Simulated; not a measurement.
RuN:

```
Ru N
1.0
     0.00000    2.28214    2.28214
     2.28214    0.00000    2.28214
     2.28214    2.28214    0.00000
Ru N
1 1
Direct
  0.00000 0.00000 0.00000
  0.25000 0.25000 0.25000
```

The cell comes from a database or a generator and needn't be the stable form of this composition.

```yaml
Program: an electronic-structure code
Task: relaxation of cell and atoms
Functional: PBE0
Potentials_or_basis: built-in PAW
Cutoff: "420 eV (not typed: the program's choice for these potentials)"
k_mesh: 5 × 5 × 5
Occupations: fermi-dirac, width 0.05 eV
Spin: no spin polarisation
```

At the start: volume 11.89 Å³/atom.

Problem. Where does the relaxation end?

Solution. It ends after 6 steps and the volume is 11.36 Å³/atom (-4.4 %); space group F-43m (No. 216, to 0.05 Å).

Step by step:
```tsv
step	energy change (eV)	largest force (eV/Å)	volume (Å³)
1	0.0000	0.0000	23.77
2	-0.0437	0.0000	22.76
3	-0.0439	0.0000	22.73
4	-0.0417	0.0000	22.73
5	-0.0417	0.0000	22.72
6	-0.0417	0.0000	22.72
```

Final structure:
```
Ru N
1.0
     0.00000    2.24801    2.24801
     2.24801    0.00000    2.24801
     2.24801    2.24801    0.00000
Ru N
1 1
Cartesian
  0.0000 0.0000 0.0000
  1.1240 1.1240 1.1240
```

Caveat: the k mesh is coarse (spacing up to 0.48 Å⁻¹), so the values aren't converged, least of all with exact exchange; the plane-wave basis is chosen anew once the cell has moved, so the energies of steps on either side of that aren't comparable; the pressure holds a Pulay correction of +0.4 GPa for the finite cutoff; the PAW data sets come from PBE, with cores solved anew for the run's functional, which leaves a small shift of forces and pressure.

Cost: the PBE0 cell relaxation behind this (2 atoms in its input) needed 51 s of wall time on 2 threads of Intel Xeon Platinum 8259CL (Skylake/Cascade Lake), with a peak memory of 0.72 GiB. Launch command: `dft run input.yaml --threads 2 --pin off --max-ram 5632MiB --backend cpu --events-out ev --progress --plain --runs-dir out`. The host was shared, and the program was a development build.
